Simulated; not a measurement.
Crystal: Pd.

```
Pd
1.0
     2.76256    0.00000    0.00000
    -1.38128    2.39245    0.00000
     0.00000    0.00000    9.11839
Pd
4
Direct
  0.66667 0.33333 0.75000
  0.00000 0.00000 0.50000
  0.33333 0.66667 0.25000
  0.00000 0.00000 0.00000
```

This isn't the form of Pd at room conditions, which is fcc.

Base run:

| Property | Result |
| --- | --- |
| Program | unnamed code |
| Functional | LDA |
| Potentials or basis | all-electron LAPW, scalar-relativistic |
| Cutoff | 245 eV (chosen from the basis error) |
| Basis error allowed | 0.002 eV/atom |
| k mesh | 11 × 11 × 3 |
| Occupations | fermi-dirac, width 0.05 eV |
| Spin | no spin polarisation |

Its results: pressure -11.6 GPa.

**Question.** The run is repeated on the same cell with these changes: functional from LDA to r2SCAN. What comes out?

**Answer.** Pressure -1.1 GPa.

Wall time of the runs with 4 atoms in the input: LDA band structure, 38 s; r2SCAN band structure, 40 s. They ran on 2 threads of AMD EPYC 7R43 (Zen 3). This isn't a like-for-like benchmark. The hosts were shared with other jobs. The program was a development build.
